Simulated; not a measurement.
# Na3La2B3O9: Electrostatic potentials at the B nuclei

Cell: a computed structure from the Materials Project (it need not be an observed phase).

```yaml
crystal:
  lattice:
    - [5.18313, 0.00000, 0.00000]
    - [0.00000, 5.69325, 3.67747]
    - [0.00000, -5.69325, 3.67747]
  atoms:
    - { symbol: Na, position: [0.00000, 0.45757, 0.45757] }
    - { symbol: Na, position: [0.50000, 0.12908, 0.12908] }
    - { symbol: Na, position: [0.50000, 0.71146, 0.71146] }
    - { symbol: La, position: [0.00000, 0.04325, 0.61688] }
    - { symbol: La, position: [0.00000, 0.61688, 0.04325] }
    - { symbol: B, position: [0.50000, 0.29186, 0.72156] }
    - { symbol: B, position: [0.00000, 0.05801, 0.05801] }
    - { symbol: B, position: [0.50000, 0.72156, 0.29186] }
    - { symbol: O, position: [0.00000, 0.86773, 0.86773] }
    - { symbol: O, position: [0.00000, 0.25542, 0.04516] }
    - { symbol: O, position: [0.50000, 0.74973, 0.09970] }
    - { symbol: O, position: [0.26638, 0.38290, 0.70065] }
    - { symbol: O, position: [0.00000, 0.04516, 0.25542] }
    - { symbol: O, position: [0.50000, 0.09970, 0.74973] }
    - { symbol: O, position: [0.26638, 0.70065, 0.38290] }
    - { symbol: O, position: [0.73362, 0.38290, 0.70065] }
    - { symbol: O, position: [0.73362, 0.70065, 0.38290] }
```

Atom numbers follow the list; atoms alike are taken as one site, whose name carries the number of the first.

All values are calculated (DFT, PBE, plane waves and PAW, scalar-relativistic, 420 eV cutoff, Γ-centred 5×4×4 k-points, Fermi–Dirac smearing 0.02 eV), not measured.

The potential at a nucleus is that of all electrons and the other nuclei. A higher potential binds the core electrons more strongly, so differences between sites of one element are the initial-state part of core-level shifts.

Task: Rank the B sites by the potential at the nucleus, lowest first, and give each against the lowest.
A. atom 6: 3 O at 1.39 Å
B. atom 7: 3 O at 1.38–1.40 Å

Result: A (0.00 V), B (0.37 V).

Run time: the run behind this (17 atoms in its input) took 49 s of wall time on one thread of Arm Neoverse V2. Command: `dft run input.yaml --threads 1 --pin off --max-ram 2560MiB --backend cpu --events-out ev --progress --plain --runs-dir out`. The host was shared, and the program was a development build.
